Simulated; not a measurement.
# MgRh: how the free axis answers a strain

MgRh, Pm-3m, a = 3.122 Å. The structure is a COD entry; whether it is the stable form wasn't checked. The program: PBE, PAW, 420 eV, Γ-centred 14×14×14 mesh on 2 atoms, Gaussian smearing 0.10 eV; no spin polarisation. Series: biaxial strain in the a-b plane, c and atoms relaxed; x is the strain in per cent. y is the change of c in per cent of 3.122 Å.

| x (%) | y (%) |
| --- | --- |
| -4.5 | ? |
| -3.0 | 3.65 |
| -1.5 | 1.68 |
| 0.0 | 0.00 |
| 1.5 | -1.48 |
| 3.0 | -2.74 |
| 4.5 | -3.83 |

Question: Fit y = c1 x + c2 x² to the other rows, say what c1 measures, and predict the missing y.

Answer: Least squares on the rows shown. y = −1.066 x + 0.04842 x². With no stress along c, c1 = −2C12/C11 = -1.066. At x = -4.5 the fit asked for gives 5.78 %. The run gave 6.00 %, so the fit is 0.22 % too low, 2.2 % of the span of the series, against an rms of 0.02 % on the fitted rows. The row lies outside the fitted range. With a term in x³ added, a fit to the same known rows predicts 5.87 %, which recovers part of the miss; the known rows don't hold the rest.

Wall times with 2 atoms in the input, where recorded: PBE single point, 1.8 s; PBE cell relaxation (6 runs), 18 to 26 s each. They ran on one thread (processor not recorded). This isn't a like-for-like benchmark. The program was a development build.
